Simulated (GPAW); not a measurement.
HfS2:

```
Hf S
1.0
     3.63966    0.00000    0.00000
    -1.81983    3.15204    0.00000
     0.00000    0.00000    6.05556
Hf S
1 2
Cartesian
  0.0000 0.0000 0.0000
  0.0000 2.1014 1.4294
  1.8198 1.0507 4.6262
```

The cell is a database's computed one.

| Property | Result |
| --- | --- |
| Program | GPAW 26.7.0 |
| Task | relaxation of cell and atoms |
| Functional | PBE |
| Dispersion | D3(BJ) |
| Potentials or basis | GPAW PAW data sets (gpaw-data 1.2.1) |
| Cutoff | 600 eV |
| Basis | pw |
| k mesh | 6 × 6 × 3 |
| Occupations | fermi-dirac, width 0.05 eV |
| Spin | no spin polarisation |

At the start: pressure -0.3 GPa; volume 23.16 Å³/atom.

**Question.** Where does the relaxation end?

**Answer.** Over 12 steps the energy falls by 8.9 meV/atom and the volume is 21.69 Å³/atom (-6.3 %); space group P-3m1 (No. 164, to 0.05 Å).

Step by step:
```csv
step,energy change (eV),largest force (eV/Å),pressure (GPa),volume (Å³)
1,0.0000,0.2486,-0.30,69.47
2,-0.0018,0.2106,-0.44,69.43
3,-0.0089,0.0373,-1.22,68.91
4,-0.0103,0.0558,-1.14,68.62
5,-0.0147,0.0374,-0.27,67.22
6,-0.0157,0.0097,0.11,66.86
7,-0.0171,0.0760,0.55,66.45
8,-0.0193,0.1342,0.91,65.93
9,-0.0228,0.1660,1.10,65.18
10,-0.0253,0.1149,0.74,64.86
11,-0.0265,0.0352,0.17,65.01
12,-0.0266,0.0032,0.00,65.08
```

Final structure:
```
Hf S
1.0
     3.61224    0.00000    0.00000
    -1.80612    3.12829    0.00000
     0.00000    0.00000    5.75954
Hf S
1 2
Direct
  0.00000 0.00000 0.00000
  0.33333 0.66667 0.25254
  0.66667 0.33333 0.74746
```

Caveat: the real-space grid changes only in steps as the cell moves.

Run time: the PBE+D3(BJ) cell relaxation behind this (3 atoms in its input) took 3.3 min on one thread of Arm Neoverse V1. The host was shared with other jobs, which can slow a run.
